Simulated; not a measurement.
Eu2O3:

```
Eu O
1.0
     3.78830    0.00000    0.00000
    -1.89415    3.28076    0.00000
     0.00000    0.00000    5.82084
Eu O
2 3
Direct
  0.33333 0.66667 0.24244
  0.66667 0.33333 0.75756
  0.33333 0.66667 0.65110
  0.66667 0.33333 0.34890
  0.00000 0.00000 0.00000
```

Measurements of this composition are mostly on another form, of space group No. 206.

- Program: an electronic-structure code
- Task: relaxation of cell and atoms
- Functional: PBEsol
- Potentials or basis: built-in PAW
- Cutoff: 420 eV (not typed: the program's choice for these potentials)
- k mesh: 8 × 8 × 5
- Occupations: fermi-dirac, width 0.05 eV
- Spin: collinear spin, ferromagnetic start
- Starting moments: [7.0, 7.0, 0.0, 0.0, 0.0] μB

At the start: volume 14.47 Å³/atom.

Task: How do energy, volume and symmetry change on relaxing?

Result: It ends after 8 steps and the volume is 14.00 Å³/atom (-3.2 %); space group P-3m1 (No. 164, to 0.05 Å); moment 12.00 μB per cell.

The path:
```
step  energy change (eV)  largest force (eV/Å)  volume (Å³)
   1              0.0000                0.2674        72.34
   2             -0.0394                0.0199        68.53
   3             -0.0477                0.0814        70.23
   4             -0.0480                0.0542        70.15
   5             -0.0486                0.0062        70.10
   6             -0.0419                0.0065        70.10
   7             -0.0423                0.0016        70.01
   8             -0.0420                0.0016        70.01
```

Final structure:
```
Eu O
1.0
     3.73084    0.00000    0.00000
    -1.86542    3.23101    0.00000
     0.00000    0.00000    5.80777
Eu O
2 3
Direct
  0.33333 0.66667 0.24382
  0.66667 0.33333 0.75618
  0.33333 0.66667 0.64810
  0.66667 0.33333 0.35190
  0.00000 0.00000 0.00000
```

Caveat: the plane-wave basis is chosen anew once the cell has moved, so the energies of steps on either side of that aren't comparable; the pressure holds a Pulay correction of +0.6 GPa for the finite cutoff; without U or exact exchange the f levels are misplaced, which can close gaps and shift moments and volumes; the PAW data sets come from PBE, with cores solved anew for the run's functional, which leaves a small shift of forces and pressure.

The PBEsol cell relaxation behind this (5 atoms in its input) took 38 s on 2 threads of Intel Xeon 6975P-C (Granite Rapids), with a peak memory of 0.53 GiB. The command was `dft run input.yaml --threads 2 --pin off --max-ram 5632MiB --backend cpu --events-out ev --progress --plain --runs-dir out`. The host was shared with other jobs. The program was a development build.
